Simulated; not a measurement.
The calculation used an electronic-structure code, DFT LDA, scalar-relativistic, plane waves, PAW.

Settings: cutoff 420 eV, Γ-centred mesh 15×15×6 on the computed 4-atom cell, Gaussian smearing of 0.10 eV; no spin polarisation.

```
Ta In Se
1.0
     3.60766    0.00000    0.00000
    -1.80383    3.12433    0.00000
     0.00000    0.00000    9.80071
Ta In Se
1 1 2
Direct
  0.66667 0.33333 0.50000
  0.33333 0.66667 0.00000
  0.33333 0.66667 0.67708
  0.33333 0.66667 0.32292
```

(1) Is this geometry at equilibrium? Which atom feels the largest force?

(2) Give all forces and the stress.

Spin–orbit coupling is left out, which can shift energies with elements as heavy as these.

## Answers

(1) It isn't. Atom 3 (Se) feels (0.00, 0.00, -1.67) eV/Å, 1.666 eV/Å in size, and symmetry-related atoms feel the same size.

(2)
```json
{"atom": "Ta1", "Fx": "0.000", "Fy": "0.000", "Fz": "0.000"}
{"atom": "In2", "Fx": "0.000", "Fy": "0.000", "Fz": "0.000"}
{"atom": "Se3", "Fx": "0.000", "Fy": "0.000", "Fz": "-1.666"}
{"atom": "Se4", "Fx": "0.000", "Fy": "0.000", "Fz": "1.666"}
```
Stress (GPa, compression positive):
```
-11.64   0.00   0.00
  0.00 -11.64   0.00
  0.00   0.00 -12.72
```

The LDA single point behind this (4 atoms in its input) took 37 s of wall time on one thread (processor not recorded). The program was a development build.
